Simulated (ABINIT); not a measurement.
A run of ABINIT 10.8.3 (patched build):

Contents of run.abi:

```
# Pseudopotentials
pp_dirpath "./"
pseudos "Zr.upf, N.upf, C.upf"

# Structure
acell 3*1.0
rprim
     3.1085669679     1.7947319757    10.1527771414
    -3.1085669679     1.7947319757    10.1527771414
     0.0000000000    -3.5894639513    10.1527771414
ntypat 3
znucl 40 7 6
natom 4
typat 1 1 2 3
xred
     0.2509327400     0.2509327400     0.2509327400
     0.7490672600     0.7490672600     0.7490672600
     0.5000000000     0.5000000000     0.5000000000
     0.0000000000     0.0000000000     0.0000000000
chkprim 0
chksymtnons 0
tolsym 1.0e-6

# Plane-wave basis
ecut 42.0

# k points
kptopt 1
ngkpt 6 6 6
nshiftk 1
shiftk 0.0 0.0 0.0

# Exchange and correlation
ixc -116133

# Bands and occupations
nband 21
occopt 3
tsmear 0.05 eV

# SCF cycle
nstep 100
tolvrs 1.0e-10

# Output
iomode 3
prtwf 0
prtden 0
prteig 0
prtebands 0
enunit 2

# Relaxation
ionmov 2
ntime 60
tolmxf 0.0001
optcell 2
dilatmx 1.08
ecutsm 0.5
```

Potentials or basis: PseudoDojo NC SR PBEsol v0.4.1 standard.

Command:

```bash
$ mpirun --bind-to none -np 4 abinit run.abi > log 2>&1
```

Hardware: 4 MPI ranks on Intel(R) Xeon(R) 6975P-C (Granite Rapids), with other jobs on the host.

**Question.** How long does it take, and how much memory?

**Answer.** Run time: 5.8 min on 4 MPI ranks on Intel(R) Xeon(R) 6975P-C (Granite Rapids), on a shared host, peak memory 0.76 GiB a rank. Counts: scf iterations 66, mpi ranks 4, k points 32, bands 21, plane waves 5581, ion steps 7.
